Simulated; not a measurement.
# Random displacements in Nb₂O₅

These are results of an electronic-structure code, DFT PBEsol, scalar-relativistic, plane waves, PAW, not measurements. Cutoff 420 eV, Γ-centred 8×8×8 k-points, Gaussian smearing of 0.05 eV. No spin polarisation. Energies are free energies at this smearing, counted from the undisturbed cell; pressure is positive in compression.

The undisturbed cell (relaxed at this level; it needn't be the usual structure):

```
CELL_PARAMETERS angstrom
6.43409 -1.91020 0.01018
6.43409 1.91020 0.01018
-0.05191 0.00000 3.95799
ATOMIC_POSITIONS crystal
Nb 0.85338 0.85338 0.93762
Nb 0.14662 0.14662 0.06238
O 0.85114 0.85114 0.48675
O 0.14886 0.14886 0.51325
O 0.00000 0.00000 0.00000
O 0.68485 0.68485 0.00376
O 0.31515 0.31515 0.99624
```

After a displacement of all atoms with no net shift and a strain of the cell, the run gives ΔE = 290.8 meV/atom; stress (xx, yy, zz, yz, xz, xy; compression positive) (-25.98, -24.53, -25.24, 3.69, -0.90, 0.30) GPa; gap on the mesh 1.73 eV.

| atom | Fx (eV/Å) | Fy | Fz |
| --- | --- | --- | --- |
| Nb1 | 0.395 | 0.033 | -1.821 |
| Nb2 | -0.532 | -0.328 | 1.487 |
| O3 | 0.069 | 0.179 | 2.583 |
| O4 | 0.168 | 0.190 | -1.935 |
| O5 | -0.435 | -0.159 | 0.048 |
| O6 | 0.577 | 0.144 | -0.008 |
| O7 | -0.241 | -0.059 | -0.355 |

Problem. Which displacements (Å, in the unstrained cell) and strain were applied?

Solution.
| atom | ux | uy | uz |
| --- | --- | --- | --- |
| Nb1 | -0.02 | -0.02 | 0.03 |
| Nb2 | 0.01 | -0.01 | -0.01 |
| O3 | -0.01 | -0.08 | 0.02 |
| O4 | -0.03 | 0.03 | -0.05 |
| O5 | 0.04 | 0.03 | -0.01 |
| O6 | 0.00 | 0.04 | 0.02 |
| O7 | 0.01 | 0.01 | 0.01 |
Strain (Voigt, engineering shear): (0.0606, 0.0847, 0.0567, -0.0811, 0.0169, 0.0066).

Cost: 1 run of about 0.94 core-minutes, on Intel Xeon 6975P-C (Granite Rapids) (shared hosts).